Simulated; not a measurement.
Runs of the program on LuN. It takes space group Fm-3m (No. 225, cubic). Conventional cell: a = 4.766 Å, b = 4.766 Å, c = 4.766 Å, α = 90.00°, β = 90.00°, γ = 90.00°. Lu (site symmetry m-3m) has 6 N at 2.38 Å as nearest neighbours. Around N (site symmetry m-3m) lie 6 Lu at 2.38 Å.

| screening (1/Å) | share of exact exchange | gap on the mesh (eV) | pressure (GPa) |
| --- | --- | --- | --- |
| 0.2 | 0.25 | 1.16 | -0.7 |
| 0.1 | 0.25 | 1.45 | (b) |
| 0.3 | 0.25 | 0.96 | -0.6 |
| 0.2 | 0.5 | 2.32 | -2.1 |
| 0.2 | 0.15 | 0.73 | (a) |
| 0.2 | 0.4 | 1.85 | -1.5 |
| 0.2 | 0.05 | 0.30 | 0.0 |

Alike in all rows: task single point; level HSE06 form with a typed share of exact exchange; potentials or basis built-in PAW; no spin polarisation; cell as given; k mesh 5 × 5 × 5; cutoff (eV) 420; smearing fermi-dirac 0.05 eV; the mesh is coarse, so values aren't converged.

Problem. Fill in the values left out.

Solution. (a) -0.3; (b) -0.8.

Caveats: all runs use coarse meshes; odd divisions of the mesh miss points on the zone boundary, where band edges often lie, so the gap on the mesh can be too wide; spin-orbit coupling is left out, which moves the levels of the heavy elements; the PAW data sets come from PBE, with cores solved anew for the run's functional, which leaves a small shift of forces and pressure; the thresholds are loose for stress.

A k mesh can miss the band edges, and the runs leave out spin-orbit coupling on Lu.

Cost: 7 timed runs behind this (inputs of 2 atoms) needed 9.4 to 12 s of wall time each (median 11 s), on 2 threads of Arm Neoverse V2. Launch command: `dft run input.yaml --threads 2 --pin off --max-ram 5632MiB --backend cpu --events-out ev --progress --plain --runs-dir out`. The hosts were shared, and the program was a development build.
